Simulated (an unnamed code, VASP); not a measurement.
GaAs in VASP and in the unnamed code

```
Ga As
1.0
     0.00000    2.82685    2.82685
     2.82685    0.00000    2.82685
     2.82685    2.82685    0.00000
Ga As
1 1
Direct
  0.00000 0.00000 0.02000
  0.25000 0.25000 0.25000
```

Alike in both runs: task single point; functional r2SCAN; k mesh 4 × 4 × 4; occupations fermi-dirac, width 0.02 eV; no spin polarisation.

|  | VASP | unnamed code |
| --- | --- | --- |
| version | VASP 6.6.1 | unnamed code |
| potentials or method | VASP PAW PBE potentials, release 64 (Ga_d, As) | plane waves, PAW |
| plane-wave cutoff (eV) | 520 | 500 |
| valence electrons in the cell | 18 | 28 |

The unnamed code gave:

```
gap on the k mesh at the Fermi level (eV) : 0.77
rms of the force components (eV/Å)        : 0.449
```

Problem. Estimate VASP's values.

Solution. gap on the k mesh at the Fermi level (eV): 0.75; rms of the force components (eV/Å): 0.453.

Atom by atom the forces differ by 0.005 eV/Å (rms over components). The functional is the same, so the differences come from potentials, cutoffs and numerics. The two sets of potentials don't hold the same shells in valence.

Caveats: the k mesh is coarse (spacing up to 0.48 Å⁻¹), so the values aren't converged; the PAW data sets were made with another functional, which shifts forces and pressure a little (VASP). A k mesh can miss the band edges. r2SCAN opens gaps a little over a GGA but as a rule still falls short of measured ones.
